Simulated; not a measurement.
SiO2 (Ama2) from a database of computed structures, relaxed with r2SCAN. The symmetry is Ama2 (No. 40, orthorhombic); a = 8.296 Å, b = 8.790 Å, c = 4.977 Å in the conventional setting, 15.12 Å³ an atom. Si has 4 O at 1.61 Å; O has 2 Si at 1.61 Å.

```cif
data_structure
_symmetry_space_group_name_H-M 'Ama2'
_symmetry_Int_Tables_number 40
_cell_length_a 8.2956
_cell_length_b 8.7897
_cell_length_c 4.9771
_cell_angle_alpha 90.000
_cell_angle_beta 90.000
_cell_angle_gamma 90.000
_cell_volume 362.91
loop_
_atom_site_label
_atom_site_type_symbol
_atom_site_symmetry_multiplicity
_atom_site_Wyckoff_symbol
_atom_site_fract_x
_atom_site_fract_y
_atom_site_fract_z
_atom_site_occupancy
Si1 Si 8 c 0.93730 0.33547 0.99549 1
O1 O 4 a 0.00000 0.00000 0.39667 1
O2 O 8 c 0.54184 0.21586 0.75277 1
O3 O 4 b 0.25000 0.15712 0.57979 1
```

The questions ask for values computed with a PAW code on this geometry. The values are computed, spin-unpolarised, and not measurements.

Given (4×6×6 mesh): With PBE the gap is 5.79 eV and direct, at Γ.

**Question.** What does r2SCAN give for the gap (4×6×6 mesh)?

**Answer.** r2SCAN gives a direct gap of 6.41 eV at Γ. The gap differs by +0.62 eV from PBE's.

**Question.** What does HSE06 give for the gap (2×4×4 mesh)?

**Answer.** The HSE06 gap is direct at Γ: 7.56 eV. The gap differs by +1.77 eV from PBE's.

**Question.** Estimate the gap with PBE0 on 2×4×4.

**Answer.** PBE0 gives a direct gap of 8.32 eV at Γ. The gap differs by +2.53 eV from PBE's.

**Question.** How strongly does the crystal screen a field with clamped ions (r2SCAN)?

**Answer.** The clamped-ion dielectric constant comes out as 2.14, 2.13 and 2.13 along x, y and z. Born charges, averaged over directions: Si +3.34, O -1.68 to -1.66 e. The program notes that the ground state's band table doesn't vouch for all the bands that the response reads.

**Question.** Relaxed again with PBEsol, is the cell stable at the zone centre, and where do its optical modes lie?

**Answer.** All optical modes at Γ are real, from 32 to 1184 cm⁻¹ without the longitudinal term; this says nothing of other wave vectors. With the long-range field the highest mode reaches 1218 cm⁻¹.

The meshes of the hybrids are coarse, so their gaps aren't converged to the digits shown.

Timing: 9 timed runs behind this took 2.6 to 51 s of wall time each (median 11 s), on one NVIDIA H100 GPU, with 2 threads of AMD EPYC 7R13 (Zen 3). Of these: PBE band structure, 2.6 s; r2SCAN single point, 3 s; r2SCAN relaxation, 6.1 s; PBE relaxation, 11 s; HSE06 single point, 28 s; PBE0 single point, 32 s. The times give a sense of scale, and aren't a controlled comparison. The hosts were shared, so the times are rough. The program was a development build.
